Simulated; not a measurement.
# Zn17HgO18: the cost of one run

All numbers below are computed with an electronic-structure code (DFT PBE, scalar-relativistic, plane waves, PAW).

3 further runs of the same task are left out: 3 set aside as unsound or not needed.

## (1) The structure to begin with

The cell holds 36 atoms (HgO18Zn17): a = 7.764 Å, b = 7.764 Å, c = 7.764 Å, α = 78.63°, β = 78.63°, γ = 78.63°.

The coordinates of this cell stand in the input of its own run.

The host was relaxed before at PBE: a = 3.279 Å, b = 3.279 Å, c = 5.293 Å, α = 90.00°, β = 90.00°, γ = 120.00° (conventional cell), 12.325 Å³/atom.

Places, in fractions of the supercell: Hg in place of Zn at (0.389, 0.055, 0.055). The start keeps the symmetry of the ideal site.

Earlier runs gave the host's free energy in this supercell, -69963.253 eV, its gap, 0.74 eV.

## (2) Charge 0, atoms relaxed

input.yaml

```yaml
crystal:
  lattice:
    - [-1.0e-10, -5.680065669, -5.2931776513]
    - [-4.9190811645, 2.8400328345, -5.2931776513]
    - [4.9190811645, 2.8400328344, -5.2931776513]
  atoms:
    - { symbol: Hg, position: [0.388688156, 0.0553548227, 0.0553548227] }
    - { symbol: Zn, position: [0.0553548227, 0.388688156, 0.0553548227] }
    - { symbol: Zn, position: [0.388688156, 0.7220214894, 0.388688156] }
    - { symbol: Zn, position: [0.388688156, 0.388688156, 0.7220214894] }
    - { symbol: Zn, position: [0.0553548227, 0.0553548227, 0.388688156] }
    - { symbol: Zn, position: [0.7220214894, 0.7220214894, 0.0553548227] }
    - { symbol: Zn, position: [0.7220214894, 0.388688156, 0.388688156] }
    - { symbol: Zn, position: [0.0553548227, 0.7220214894, 0.7220214894] }
    - { symbol: Zn, position: [0.7220214894, 0.0553548227, 0.7220214894] }
    - { symbol: Zn, position: [0.4442437116, 0.4442437116, 0.1109103782] }
    - { symbol: Zn, position: [0.1109103782, 0.7775770449, 0.1109103782] }
    - { symbol: Zn, position: [0.4442437116, 0.1109103782, 0.4442437116] }
    - { symbol: Zn, position: [0.4442437116, 0.7775770449, 0.7775770449] }
    - { symbol: Zn, position: [0.1109103782, 0.4442437116, 0.4442437116] }
    - { symbol: Zn, position: [0.7775770449, 0.1109103782, 0.1109103782] }
    - { symbol: Zn, position: [0.7775770449, 0.7775770449, 0.4442437116] }
    - { symbol: Zn, position: [0.1109103782, 0.1109103782, 0.7775770449] }
    - { symbol: Zn, position: [0.7775770449, 0.4442437116, 0.7775770449] }
    - { symbol: O, position: [0.2623196218, 0.9289862884, 0.9289862884] }
    - { symbol: O, position: [0.9289862884, 0.2623196218, 0.9289862884] }
    - { symbol: O, position: [0.2623196218, 0.5956529551, 0.2623196218] }
    - { symbol: O, position: [0.2623196218, 0.2623196218, 0.5956529551] }
    - { symbol: O, position: [0.9289862884, 0.9289862884, 0.2623196218] }
    - { symbol: O, position: [0.5956529551, 0.5956529551, 0.9289862884] }
    - { symbol: O, position: [0.5956529551, 0.2623196218, 0.2623196218] }
    - { symbol: O, position: [0.9289862884, 0.5956529551, 0.5956529551] }
    - { symbol: O, position: [0.5956529551, 0.9289862884, 0.5956529551] }
    - { symbol: O, position: [0.3178751773, 0.3178751773, 0.984541844] }
    - { symbol: O, position: [0.984541844, 0.6512085106, 0.984541844] }
    - { symbol: O, position: [0.3178751773, 0.984541844, 0.3178751773] }
    - { symbol: O, position: [0.3178751773, 0.6512085106, 0.6512085106] }
    - { symbol: O, position: [0.984541844, 0.3178751773, 0.3178751773] }
    - { symbol: O, position: [0.6512085106, 0.984541844, 0.984541844] }
    - { symbol: O, position: [0.6512085106, 0.6512085106, 0.3178751773] }
    - { symbol: O, position: [0.984541844, 0.984541844, 0.6512085106] }
    - { symbol: O, position: [0.6512085106, 0.3178751773, 0.6512085106] }
  host:
    lattice:
      - [3.279387443, 0.0, 0.0]
      - [-1.6396937215, 2.8400328345, 0.0]
      - [0.0, 0.0, 5.2931776513]
    atoms:
      - { symbol: Zn, position: [0.6666666667, 0.3333333333, 0.5006021986] }
      - { symbol: Zn, position: [0.3333333333, 0.6666666667, 0.0006021986] }
      - { symbol: O, position: [0.6666666667, 0.3333333333, 0.8797078014] }
      - { symbol: O, position: [0.3333333333, 0.6666666667, 0.3797078014] }
basis:
  ecutwfc: 420
  xc_grid: 2
kpoints:
  mp_grid: { grid: [2, 2, 2], shift: [0.5, 0.5, 0.5] }
hamiltonian:
  xc: pbe
scf:
  occupations: { method: gaussian, width: 0.02 }
output:
  forces: true
  stress: false
  eigenvalues: true
  charged_corrections: { defect_position: [0.38868816, 0.05535482, 0.05535482] }
  write_density: true
  write_potential: true
  elf: true
  volumetric_format: npy
relax:
  adjacent_minimum: "off"
  f_tol: 0.03
  max_steps: 40
```

Run with:

```bash
> dft run input.yaml --threads 8 --pin off --max-ram 16384MiB --backend cpu --events-out ev --progress --plain --runs-dir out
```

What time and memory should one allow on 8 threads of Arm Neoverse V1, shared host?

About 35 s, with a peak of 1.3 GiB.
